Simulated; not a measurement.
SiS2

Method: PBE, scalar-relativistic; no spin polarisation; PAW, 420 eV, Γ-centred 8×8×8 mesh, 0.05 eV Gaussian smearing. The datasets are the program's generated set soft_2.

```yaml
crystal:
  lattice:
    - [-2.82306, 2.82306, 4.36317]
    - [2.82306, -2.82306, 4.36317]
    - [2.82306, 2.82306, -4.36317]
  atoms:
    - { symbol: Si, position: [0.00000, 0.00000, 0.00000] }
    - { symbol: Si, position: [0.75000, 0.25000, 0.50000] }
    - { symbol: S, position: [0.37500, 0.33893, 0.46393] }
    - { symbol: S, position: [0.66107, 0.12500, 0.03607] }
    - { symbol: S, position: [0.87500, 0.91107, 0.53607] }
    - { symbol: S, position: [0.08893, 0.62500, 0.96393] }
```

The chain of runs began from a cell as deposited in COD, expanded in volume.

The run above is the reference. The same cell was run again with other input settings; several of them aren't fit for production, so the rows show the settings' effect and aren't properties of the material.

```tsv
keys changed	outcome	ΔE (meV/atom)	P (GPa)	gap on the mesh (eV)	cell moment (μB)	largest force component (eV/Å)	SCF iterations	rough core-seconds	new warnings
none (reference)	converged	0.0	0.0	3.28	–	0.002	–	–	–
hamiltonian.xc: "pbe" → "r2scan"; scf.n_extra_bands: 8; scf.occupations.method: "gaussian" → "cold"; scf.occupations.width: 0.05 → 0.001	converged	–	-1.9	3.65	–	0.207	7	40	cutoff below recommended
kpoints.mp_grid.grid: [8, 8, 8] → [3, 3, 3]	converged	-0.3	0.0	3.29	–	0.000	6	2.1	–
scf.lower_state_search: "off"	converged	0.0	0.0	3.28	–	0.002	6	15	–
basis.xc_grid: 3	converged	0.0	0.0	3.28	–	0.002	6	15	–
```

These changes also left energy (to 0.1 meV/atom), pressure, gap, moment and forces as in the reference: scf.initial_density.chi_scale: 0.3 | accuracy: "high"; scf.occupations.method: "gaussian" → "fermi_dirac"; scf.convergence.dr2_threshold: 1e-06 | accuracy: "high".

ΔE is the energy with the smearing extrapolated to zero. It is left out where the change alters the Hamiltonian or the spin treatment. The varied runs start from atomic densities (corrected by the program's trained start where that serves), with the default search for lower states unless a row changes it.

Question: What happens with these changes: basis.ecutwfc: 420 → "36.7 Ry"; scf.occupations.method: "gaussian" → "fermi_dirac"; scf.occupations.width: 0.05 → 0.3?

Answer: outcome converged, ΔE (meV/atom) 1.4, P (GPa) 0.0, gap on the mesh (eV) 3.28, largest force component (eV/Å) 0.005, SCF iterations 7, rough core-seconds 20.

Question: What happens with these changes: scf.convergence.dr2_threshold: 1e-09; hamiltonian.xc: "pbe" → "revpbe"?

Answer: outcome converged, P (GPa) 1.3, gap on the mesh (eV) 3.36, largest force component (eV/Å) 0.031, SCF iterations 8, rough core-seconds 24, new warnings stress scf threshold loose.

Changing scf.initial_density.chi_scale only steers the path to self-consistency, so the energy stays within 0.5 meV/atom.

Of the reference: Kohn–Sham gaps of semilocal functionals lie under measured ones, often by a third or more. The relaxed cell is 9 % larger in volume than the cell of this structure in the Crystallography Open Database (21.34 Å³/atom, 1965).

Hardware for the timed runs behind this: 4 threads of Arm Neoverse V1. The hosts were shared, and the program was a development build.
